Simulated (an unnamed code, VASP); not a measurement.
AgI in VASP and in the unnamed code

```
CELL_PARAMETERS angstrom
4.55908 0.00000 0.00000
0.00000 4.55908 0.00000
0.00000 0.00000 6.77574
ATOMIC_POSITIONS crystal
I 0.50000 0.00000 0.27918
I 0.00000 0.50000 0.72082
Ag 0.50000 0.50000 0.00000
Ag 0.00000 0.00000 0.00000
```

Change from the starting cell: volume scaled by 1.06.

Alike in both runs: task single point; functional PBE; k mesh 6 × 6 × 4; occupations fermi-dirac, width 0.05 eV; no spin polarisation.

|  | VASP | unnamed code |
| --- | --- | --- |
| version | VASP 6.6.1 | unnamed code |
| potentials or method | VASP PAW PBE potentials, release 64 (I, Ag) | unnamed-code PAW |
| plane-wave cutoff (eV) | 520 | 420 |
| valence electrons in the cell | 36 | 72 |

|  | VASP | unnamed code | unnamed code less VASP |
| --- | --- | --- | --- |
| gap on the k mesh at the Fermi level (eV) | 1.49 | 1.50 | +0.004 |
| least direct gap on the mesh (eV) | 1.49 | 1.50 | +0.004 |
| pressure (GPa) | -1.1 | -1.0 | +0.04 |
| largest component of the traceless stress (GPa) | 0.18 | 0.17 | -0.008 |
| rms of the force components (eV/Å) | 0.154 | 0.151 | -0.0032 |

Atom by atom the forces differ by 0.003 eV/Å (rms over components). The two sets of potentials don't hold the same shells in valence.

Caveats: spin-orbit coupling is left out, which moves the levels of the heavy elements; this functional lacks dispersion, which binds the layers, so the pressure and a relaxed spacing across them are unreliable.

Time and hardware:

- unnamed code: 6.7 s of wall time on 2 threads of an Intel Xeon at 2.7 GHz, started by `dft run input.yaml --threads 2 --pin off --max-ram 5120MiB --backend cpu --events-out ev --progress --plain --runs-dir out`.

Each time is that of a single run on a shared host, so it is rough. A time includes anything else that the run computed. The unnamed code was a development build.
